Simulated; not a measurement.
Crystal: AlAs.

```xyz
2
Lattice="0.0000 2.8304 2.8304 2.8304 0.0000 2.8304 2.8304 2.8304 0.0000" Properties=species:S:1:pos:R:3 pbc="T T T"
As    4.2456    4.2456    4.2456
Al    0.0000    0.0000    0.0000
```

Base run:

```yaml
Program: an electronic-structure code
Functional: PBEsol
Potentials_or_basis: all-electron PAW datasets made for the crystal
Cutoff: 180 eV (chosen from the basis error)
k_mesh: 6 × 6 × 6
Occupations: fermi-dirac, width 0.05 eV
Spin: no spin polarisation
```

Its results: band gap on the k mesh 1.33 eV, indirect (least direct gap 1.96 eV); pressure 0.5 GPa.

**Question.** The run is repeated on the same cell with these changes: functional from PBEsol to HSE06; cutoff from 180 eV (chosen from the basis error) to 340 eV (chosen from the basis error). What comes out?

**Answer.** Band gap on the k mesh 2.08 eV, indirect (least direct gap 2.95 eV); pressure 0.9 GPa.

HSE06 gives the wider gap, since exact exchange removes part of the self-interaction.

A k mesh can miss the band edges.

The runs don't all hold the same shells in valence.

Wall-clock times with 2 atoms in the input: PBEsol single point, 12 s on 2 threads of AMD EPYC (Zen 3); HSE06 single point, 20 min on one thread of Intel Xeon at 2.5 GHz (Skylake/Cascade Lake). The times give a sense of scale, and aren't a controlled comparison. The hosts were shared with other jobs. The program was a development build.
